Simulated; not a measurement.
**Polymorphs of HfGa₂**

Computed with DFT PBE, scalar-relativistic, plane waves, PAW. Settings: cutoff 420 eV, Γ-centred meshes no coarser than 0.19 Å⁻¹ for metals and 0.3 Å⁻¹ for insulators (2π included), Gaussian smearing.

All energies are static (0 K, no zero-point motion). The comparison covers the computed candidates alone. The k mesh leaves about 4 meV/atom of noise in metals. Spin–orbit coupling is left out. No run is spin-polarised.

```
#                    started from         space group  atoms  V (Å³/atom)  ΔE (meV/atom)  gap on mesh (eV)
1                   database cell  I4_1/amd (No. 141)     12         17.7              0              0.00
2                       AlB2 type    P6/mmm (No. 191)      3         17.6            154              0.00
3  cadmium chloride type, changed      R-3m (No. 166)      3         18.7            253              0.00
4    3R molybdenite type, changed       R3m (No. 160)      3         18.9            290              0.00
5                       CaC2 type    I4/mmm (No. 139)      3         19.2            427              0.00
```

The lowest structure: Space group I4_1/amd (No. 141), tetragonal, a = 4.066 Å, c = 25.631 Å. Hf has 10 Ga at 2.79–3.00 Å and 2 Hf at 3.25 Å; Ga on Wyckoff site e (4 atoms of the primitive cell) is coordinated by 4 Hf at 2.79–2.82 Å and 8 Ga at 2.88–3.06 Å; Ga on Wyckoff site e (4 atoms of the primitive cell) is coordinated by 2 Ga at 2.77 Å, 6 Hf at 2.89–3.00 Å and 4 Ga at 3.03–3.06 Å. Its energy against the elements is -0.45 eV/atom. Formation energies are uncorrected and refer to the lowest elemental structures computed at the same level.

Space group I4_1/amd:1 (No. 141). a = 4.066 Å, b = 4.066 Å, c = 25.631 Å, α = 90.00°, β = 90.00°, γ = 90.00°
| atom | site | symmetry | x | y | z |
| --- | --- | --- | --- | --- | --- |
| Hf | 8e | 2mm. | 0.0000 | 0.0000 | 0.0755 |
| Ga | 8e | 2mm. | 0.0000 | 0.0000 | 0.2507 |
| Ga | 8e | 2mm. | 0.0000 | 0.0000 | 0.4117 |

The second: Space group P6/mmm (No. 191), hexagonal, a = 4.128 Å, c = 3.587 Å. Hf is coordinated by 12 Ga at 2.98 Å; Ga is coordinated by 3 Ga at 2.38 Å.

Run times: 9 of the runs behind this (inputs of 2 to 12 atoms) took 14 s to 7 min of wall time each (median 4.2 min), on 1 to 8 threads of various Arm Neoverse and Intel Xeon processors (where recorded). Some hosts were shared, so the times are rough. The program was a development build.
